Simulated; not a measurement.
Computed with DFT PBEsol, scalar-relativistic, plane waves, PAW.

Cutoff 420 eV; k points 9×9×6 on the computed 4-atom cell (Γ-centred); Gaussian smearing, width 0.05 eV; no spin polarisation.

```
Cd Te Se
1.0
     4.21304    0.00000    0.00000
    -2.10652    3.64860    0.00000
     0.00000    0.00000    7.54725
Cd Te Se
2 1 1
Direct
  0.66667 0.33333 0.46286
  0.00000 0.00000 0.02017
  0.00000 0.00000 0.64466
  0.66667 0.33333 0.12030
```

(1) Is this geometry at equilibrium? Which atom feels the largest force?

(2) Give all forces and the stress.

Answers

(1) It isn't. Atom 2 (Cd) feels (0.00, 0.00, -0.67) eV/Å, 0.666 eV/Å in size.

(2)
| atom | Fx | Fy | Fz |
| --- | --- | --- | --- |
| Cd1 | 0.000 | 0.000 | 0.616 |
| Cd2 | 0.000 | 0.000 | -0.666 |
| Te3 | 0.000 | 0.000 | -0.424 |
| Se4 | 0.000 | 0.000 | 0.473 |
Stress (GPa, compression positive):
```
 4.96  0.00  0.00
 0.00  4.96  0.00
 0.00  0.00 -0.17
```

Time and hardware: the PBEsol single point behind this (4 atoms in its input) took 17 s of wall time on one thread (processor not recorded). The program was a development build.
